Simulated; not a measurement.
## TiAl: moving Ti off its site

TiAl, P-6m2, a = 2.848 Å, c = 4.620 Å. The structure is a Materials Project entry; whether it is the stable form wasn't checked. The program: PBEsol, PAW, 420 eV, Γ-centred 24×24×14 mesh on 2 atoms, Gaussian smearing 0.15 eV; no spin polarisation.

```
CELL_PARAMETERS angstrom
2.84782 0.00000 0.00000
-1.42391 2.46629 0.00000
0.00000 0.00000 4.61994
ATOMIC_POSITIONS crystal
Ti 0.00000 0.00000 0.00000
Al 0.33333 0.66667 0.50000
```

Atom 1 (Ti) moves by x along the unit vector (0.000, 0.000, 1.000), with its periodic images; all else is held. y is the free energy of the cell over the start, F the force along the path summed over the moved atoms. Symmetry makes y even in x.

```
  x (Å) y (meV) F (eV/Å)
-0.1000        ?         ?
-0.0500     9.28      0.37
 0.0000     0.00      0.00
 0.0250     2.32     -0.19
 0.0375     5.22     -0.28
 0.0625    14.51     -0.46
 0.0750    20.91     -0.56
 0.0875    28.49     -0.65
```

Task: Fit y = c2 x² + c4 x⁴ to the energies of the other rows, give the force constant, and predict energy and force of the missing row.

Result: Least squares on the rows shown. y = 3708.0 x² + 1705.6 x⁴. The force constant is 2 c2 = 7.42 eV/Å² (for all images moving together, not for a lone atom). The force −dy/dx at the missing row is 0.75 eV/Å (computed 0.75). At x = -0.1000 the fit asked for gives 37.25 meV. The run gave 37.24 meV, so the fit is 0.01 meV too high, a small miss on the scale of the series.

Cost: 8 runs of about 3 core-minutes in all, on Arm Neoverse V2 (shared hosts).